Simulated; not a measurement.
Structure: a 5-atom cell of Na₂HgO₂ started from a crystallographic database, at its r2SCAN minimum. Space group I4/mmm (No. 139), tetragonal; conventional cell a = 3.388 Å, c = 13.297 Å, 15.27 Å³ an atom. Na has 5 O at 2.32–2.43 Å; Hg has 2 O at 1.98 Å; O has 1 Hg at 1.98 Å and 5 Na at 2.32–2.43 Å.

```
CELL_PARAMETERS angstrom
-1.69420 1.69420 6.64834
1.69420 -1.69420 6.64834
1.69420 1.69420 -6.64834
ATOMIC_POSITIONS crystal
Na 0.32286 0.32286 0.00000
Na 0.67714 0.67714 0.00000
Hg 0.00000 0.00000 0.00000
O 0.14867 0.14867 0.00000
O 0.85133 0.85133 0.00000
```

4 runs of the program on this cell differ in the functional (and in the settings that go with it). Levels are in eV from each run's valence top; v1 is the last filled band, c1 the first empty one.

Run A, mean stress -3.7 GPa (compression positive):
```tsv
point	v5	v3	v1	c1	c2	c3
Γ	-2.16	-0.75	-0.16	1.78	5.27	6.96
X	-2.09	-1.80	-0.68	3.75	3.95	5.65
P	-2.10	-1.80	-0.87	3.85	3.85	5.67
N	-2.88	-1.23	-0.09	1.74	3.90	7.48
```

Run B, mean stress +1.3 GPa (compression positive):
```tsv
point	v5	v3	v1	c1	c2	c3
Γ	-0.89	-0.82	-0.20	11.50	15.48	18.20
X	-2.21	-0.89	-0.28	12.77	12.97	15.78
P	-2.42	-1.07	-0.28	12.87	12.87	15.81
N	-2.18	-0.94	-0.11	9.95	14.65	18.08
```

Run C, mean stress +0.4 GPa (compression positive):
```tsv
point	v5	v3	v1	c1	c2	c3
Γ	-1.80	-0.78	-0.17	3.41	7.09	9.10
X	-1.98	-1.46	-0.73	5.20	5.39	7.76
P	-2.16	-1.46	-0.91	5.30	5.30	7.83
N	-2.83	-1.25	-0.09	2.97	5.77	9.44
```

Run D, mean stress +3.0 GPa (compression positive):
```tsv
point	v5	v3	v1	c1	c2	c3
Γ	-2.09	-0.74	-0.16	1.91	5.47	7.18
X	-2.01	-1.77	-0.67	3.86	4.04	5.78
P	-2.05	-1.77	-0.85	3.95	3.95	5.79
N	-2.79	-1.19	-0.08	1.84	4.01	7.71
```

Q: Match the runs to LDA, PBE, HSE06, Hartree-Fock.

A: A is LDA, B is Hartree-Fock, C is HSE06, D is PBE. In order of the gap: LDA 1.73, PBE 1.83, HSE06 2.96, Hartree-Fock 9.94 eV.

Calculated for a static, non-magnetic cell.

Spin-orbit coupling is left out; in compounds of Pb, Bi, Tl or Hg it can lower a gap by up to about 1 eV, split its edges or invert the bands.

The stress of a hybrid is loosely converged in these runs.
